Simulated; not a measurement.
ZnO with Br replacing O: field gradients at two levels of theory

Cell: a supercell of ZnO (wurtzite type, P6_3mc) built from a COD entry, with the ions relaxed around the defect (PBE).

```
Zn Br O
1.0
     6.49862    0.00000    0.00000
    -4.87396    8.44195    0.00000
     0.00000    0.00000   10.41142
Zn Br O
24 1 23
Direct
  0.14502 0.24232 0.26758
  0.16229 0.22585 0.74033
  0.17792 0.56090 0.24846
  0.16874 0.55724 0.75408
  0.12398 0.83614 0.26919
  0.15946 0.88024 0.73929
  0.72375 0.24802 0.26651
  0.67809 0.22792 0.74084
  0.65714 0.54930 0.24865
  0.66598 0.55550 0.75389
  0.66962 0.89167 0.24755
  0.66620 0.88809 0.75620
  0.33319 0.11070 0.94215
  0.33331 0.10930 0.50218
  0.33200 0.44314 0.99623
  0.33811 0.44985 0.50388
  0.33265 0.77975 0.99830
  0.33960 0.77530 0.50319
  0.83564 0.11437 0.99845
  0.82736 0.10428 0.50376
  0.83382 0.44446 0.99816
  0.83944 0.45224 0.50328
  0.83498 0.77803 0.99924
  0.82225 0.77438 0.50312
  0.32916 0.10359 0.18026
  0.33383 0.11081 0.69431
  0.33074 0.44498 0.18712
  0.33582 0.44842 0.69138
  0.33754 0.77848 0.18882
  0.33820 0.77664 0.69087
  0.83462 0.11432 0.19006
  0.82893 0.10633 0.69062
  0.84405 0.45302 0.18931
  0.83851 0.45052 0.69106
  0.82171 0.77111 0.18978
  0.82527 0.77544 0.69092
  0.16597 0.22336 0.45046
  0.16200 0.22502 0.93132
  0.16787 0.55540 0.43818
  0.16792 0.55692 0.94279
  0.16257 0.88390 0.45070
  0.16036 0.88204 0.93064
  0.67111 0.22520 0.44957
  0.67626 0.22643 0.93208
  0.66573 0.55475 0.43818
  0.66619 0.55506 0.94289
  0.66645 0.88838 0.43699
  0.66865 0.89090 0.94532
```

Atoms are numbered from 1 in the order listed; like atoms form one site, named after its first atom.

First run. All values are calculated (DFT, PBE, plane waves and PAW, scalar-relativistic, 420 eV cutoff, Γ-centred 3×2×2 k-points, Fermi–Dirac smearing 0.01 eV, cell charge +1), not measured.

```json
{"site": "Zn1", "atom": "1", "V_zz (10²¹ V/m²)": "9.49", "η": "0.15"}
{"site": "Zn3", "atom": "3", "V_zz (10²¹ V/m²)": "1.33", "η": "0.75"}
{"site": "Zn5", "atom": "5", "V_zz (10²¹ V/m²)": "11.45", "η": "0.06"}
{"site": "Zn7", "atom": "7", "V_zz (10²¹ V/m²)": "9.65", "η": "0.16"}
{"site": "Zn11", "atom": "11", "V_zz (10²¹ V/m²)": "0.68", "η": "0.98"}
{"site": "Zn13", "atom": "13", "V_zz (10²¹ V/m²)": "11.14", "η": "0.01"}
{"site": "Zn19", "atom": "19", "V_zz (10²¹ V/m²)": "1.22", "η": "0.58"}
{"site": "Br", "atom": "25", "V_zz (10²¹ V/m²)": "2.48", "η": "0.83"}
{"site": "O28", "atom": "28", "V_zz (10²¹ V/m²)": "-0.41", "η": "0.78"}
{"site": "O38", "atom": "38", "V_zz (10²¹ V/m²)": "2.60", "η": "0.97"}
{"site": "O40", "atom": "40", "V_zz (10²¹ V/m²)": "-0.37", "η": "0.48"}
{"site": "O41", "atom": "41", "V_zz (10²¹ V/m²)": "2.37", "η": "0.85"}
{"site": "O44", "atom": "44", "V_zz (10²¹ V/m²)": "2.61", "η": "0.96"}
{"site": "O47", "atom": "47", "V_zz (10²¹ V/m²)": "0.54", "η": "0.30"}
```

Second run. The same atoms and settings, except that the functional is r2SCAN and the cutoff is 500 eV.

Task: Given the first result, estimate the second.

Result: 

| site | atom | V_zz | η | change of V_zz |
| --- | --- | --- | --- | --- |
| Zn1 | 1 | 9.72 | 0.16 | +0.23 |
| Zn3 | 3 | 1.33 | 0.77 | 0.00 |
| Zn5 | 5 | 11.70 | 0.06 | +0.25 |
| Zn7 | 7 | 9.89 | 0.16 | +0.24 |
| Zn11 | 11 | -0.69 | 0.99 | – |
| Zn13 | 13 | 11.41 | 0.01 | +0.27 |
| Zn19 | 19 | 1.25 | 0.60 | +0.03 |
| Br | 25 | 2.39 | 0.85 | -0.09 |
| O28 | 28 | -0.40 | 0.71 | +0.01 |
| O38 | 38 | 2.54 | 0.98 | -0.06 |
| O40 | 40 | -0.35 | 0.41 | +0.02 |
| O41 | 41 | 2.31 | 0.86 | -0.06 |
| O44 | 44 | 2.56 | 0.97 | -0.05 |
| O47 | 47 | 0.54 | 0.37 | 0.00 |

The largest change of V_zz along a kept axis is on Zn13, from 11.14 to 11.41. In per cent, |V_zz| changes by 0 to +3 on Zn, -4 on Br, -2 to 0 on O (all sites that start above 0.5, bar those whose gradient vanishes or changes sign or whose main axis turns by over 40°). On Zn11 the largest principal value lies along another axis in the second run, so the two V_zz can't be compared directly. The table leaves out 34 of the 48 sites, with |V_zz| up to 3.69; their tensors move by 0.06 at most along any direction. The statements above cover all sites.

The defect repeats with the cell of 48 atoms, so it feels its images: sites between two images don't show the values beside a lone defect, and zeros or small values of η there can come from the images' arrangement. O and Zn carry a gradient in the pure host already, so the values there aren't the defect's effect alone. A uniform background compensates the cell's charge.
For the first run: With a gap of 0.8 eV on this mesh, small gradients can still move by 0.1 × 10²¹ V/m² or more as the k-mesh gets denser. The cell keeps the host's lattice, where the PBE pressure is 9 GPa (in a charged cell this depends on the convention for the mean potential).
For the second run: With these PAW files V_zz is typically within 2 to 3 % of all-electron values, but misses above 10 % occur on Zn.

Of two timed runs behind this (inputs of 48 atoms), the shorter took 2.5 min of wall time and the longer 5.1 min, on 4 threads of Arm Neoverse V1. Launch command: `dft run input.yaml --threads 4 --pin off --max-ram 8192MiB --backend cpu --events-out ev --progress --plain --runs-dir out`. The machines were shared, so the times are rough. The program was a development build.
